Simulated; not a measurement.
**Ti4AlN3 — quadrupolar parameters**

The cell is a Materials Project structure (computed, not necessarily an observed phase), atoms as given.

Space group P6_3/mmc (No. 194); a = 2.9846, c = 23.4164 Å, γ = 120.00°.

| site | Wyckoff | site symmetry | x | y | z |
| --- | --- | --- | --- | --- | --- |
| Ti1 | 4f | 3m. | 0.3333 | 0.6667 | 0.4460 |
| Ti3 | 4e | 3m. | 0.0000 | 0.0000 | 0.6548 |
| Al | 2c | -6m2 | 0.6667 | 0.3333 | 0.7500 |
| N11 | 4f | 3m. | 0.6667 | 0.3333 | 0.1055 |
| N13 | 2a | -3m. | 0.0000 | 0.0000 | 0.5000 |

One atom of each set is listed.

The numbers come from a DFT calculation (PBE, plane waves and PAW, scalar-relativistic, 420 eV cutoff, Γ-centred 13×13×2 k-points, Fermi–Dirac smearing 0.05 eV).

Conventions: |V_zz| ≥ |V_yy| ≥ |V_xx|, η = (V_xx − V_yy)/V_zz, C_Q = eQV_zz/h. ν_Q = 3|C_Q|/[2I(2I − 1)].

49Ti: I = 7/2, Q = 247.0 mb; 27Al: I = 5/2, Q = 146.6 mb; N-14: I = 1, Q = 20.44 mb. Nuclear quadrupole moments: year-2017 set (Pyykkö).

```
site  atoms          first shell  C_Q (MHz)     η  ν_Q (MHz)
 Ti1      4   6 N at 2.10–2.14 Å      -2.96  0.00      0.211
 Ti3      4        3 N at 2.07 Å       8.33  0.00      0.595
  Al      2       6 Ti at 2.82 Å      -14.9  0.00       2.23
 N11      4  6 Ti at 2.07–2.10 Å      0.083  0.00      0.125
 N13      2       6 Ti at 2.14 Å     -0.150  0.00      0.224
```

An axis of threefold or higher order runs through Ti1, Ti3, Al, N11 and N13, so V_zz lies along it and η is zero.

With no gap above 0.1 eV, as in a metal, the gradients converge slowly in k; expect changes of a tenth or more on a denser mesh.

Cost: a run of the calculation behind this (16 atoms in its input) took 36 s on one thread of Intel Xeon Platinum 8488C (Sapphire Rapids). The command was `dft run input.yaml --threads 1 --pin off --max-ram 2560MiB --backend cpu --events-out ev --progress --plain --runs-dir out`. The host was shared, so the time is rough. The program was a development build.
